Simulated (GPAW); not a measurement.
Ti3Nb:

```
Nb Ti
1.0
     4.13343    0.00000    0.00000
     0.00000    4.13343    0.00000
     0.00000    0.00000    4.13343
Nb Ti
1 3
Direct
  0.00000 0.00000 0.00000
  0.50000 0.50000 0.00000
  0.50000 0.00000 0.50000
  0.00000 0.50000 0.50000
```

The cell comes from a database or a generator and needn't be the stable form of this composition.

Base run:

| Quantity | Value |
| --- | --- |
| Program | GPAW 26.7.0 |
| Functional | LDA |
| Potentials or basis | the program's PAW data sets (release 1.2.1) made for this functional |
| Cutoff | 600 eV |
| Basis | pw |
| k mesh | 7 × 7 × 7 |
| Occupations | fermi-dirac, width 0.05 eV |
| Spin | no spin polarisation |

Its results: pressure -9.7 GPa.

Problem. The run is repeated on the same cell with these changes: functional from LDA to PBEsol; potentials or basis from the program's PAW data sets (release 1.2.1) made for this functional to PAW data sets generated in the run's folder for this functional. What comes out?

Solution. Pressure -5.4 GPa.

Not every run made on this cell is shown here.

Wall time of the runs with 4 atoms in the input: LDA band structure, 2.9 min; PBEsol band structure, 2.9 min. They ran on one thread of Arm Neoverse V1. The times give a sense of scale, and aren't a controlled comparison. The hosts were shared with other jobs.
